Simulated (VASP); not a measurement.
The system is LaBi.

```
CELL_PARAMETERS angstrom
4.64216 0.00000 0.00000
2.32108 4.02023 0.00000
2.32108 1.34008 3.79030
ATOMIC_POSITIONS crystal
Bi 0.50000 0.50000 0.50000
La 0.00000 0.00000 0.00000
```

- Program: VASP 6.6.1
- Task: relaxation of cell and atoms
- Functional: vdW-DF2
- Potentials or basis: VASP PAW PBE potentials, release 64 (Bi_d, La)
- Cutoff: 600 eV
- k mesh: 7 × 7 × 7
- Occupations: methfessel-paxton, width 0.2 eV
- Spin: no spin polarisation

At the start: pressure 6.9 GPa; volume 35.37 Å³/atom.

Task: How do energy, volume and symmetry change on relaxing?

Result: Over 3 steps the energy falls by 90.5 meV/atom and the volume is 40.10 Å³/atom (+13.4 %); space group Fm-3m (No. 225, to 0.05 Å).

The path:
| step | energy change (eV) | largest force (eV/Å) | pressure (GPa) | volume (Å³) |
| --- | --- | --- | --- | --- |
| 1 | 0.0000 | 0.0000 | 6.88 | 70.74 |
| 2 | -0.1075 | 0.0000 | -3.00 | 87.45 |
| 3 | -0.1810 | 0.0000 | -0.03 | 80.21 |

Final structure:
```
Bi La
1.0
     4.84077    0.00000    0.00000
     2.42038    4.19223    0.00000
     2.42038    1.39741    3.95247
Bi La
1 1
Direct
  0.50000 0.50000 0.50000
  0.00000 0.00000 0.00000
```

Caveat: the PAW data sets were made with another functional, which shifts forces and pressure a little; the volume moved by +13 % from the deposited cell, more than functionals usually miss.

Timing: the vdW-DF2 cell relaxation behind this (2 atoms in its input) took 6.3 min on one MPI rank of Intel Xeon Platinum 8488C (Sapphire Rapids). The host was shared with other jobs.
